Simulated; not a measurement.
**Strain response of VRu**

Level of theory: DFT PBEsol, scalar-relativistic, plane waves, PAW. Settings: 420 eV cutoff, 14×14×14 k-mesh, Gaussian smearing of 0.10 eV, collinear spin.

The relaxed crystal:

```xyz
2
Lattice="2.9712 0.0000 0.0000 0.0000 2.9712 0.0000 0.0000 0.0000 2.9712" Properties=species:S:1:pos:R:3 pbc="T T T"
V     1.4856    1.4856    1.4856
Ru    0.0000    0.0000    0.0000
```

Deformation: c alone is stretched, the rest of the cell is held and the atoms relax, all within the symmetry that the strain leaves. Energies are extrapolated to zero smearing.

Starting moments were lost in some runs.

```
strain (%)  ΔE (meV/atom) a (Å) b (Å) c (Å) moment (μB/cell)
      -6.0           59.7  2.971  2.971  2.793              0.00
      -4.0           25.4  2.971  2.971  2.852              0.00
      -2.0            6.2  2.971  2.971  2.912              0.00
      +0.0            0.0  2.971  2.971  2.971              0.30
      +2.0            5.9  2.971  2.971  3.031              0.40
      +4.0           21.5  2.971  2.971  3.090              0.47
      +6.0           44.1  2.971  2.971  3.149              0.39
```

What stiffness (1/V) d²E/dε² at zero strain does a cubic fit over all points give?

A cubic fit gives (1/V) d²E/dε² = 351 GPa at zero strain (the elastic constant along c at held a and b).

Time and hardware: 7 of the runs behind this (PBEsol single point; inputs of 2 atoms) took 15 s to 1.9 min of wall time each (median 97 s), on one thread (processor not recorded). The program was a development build.
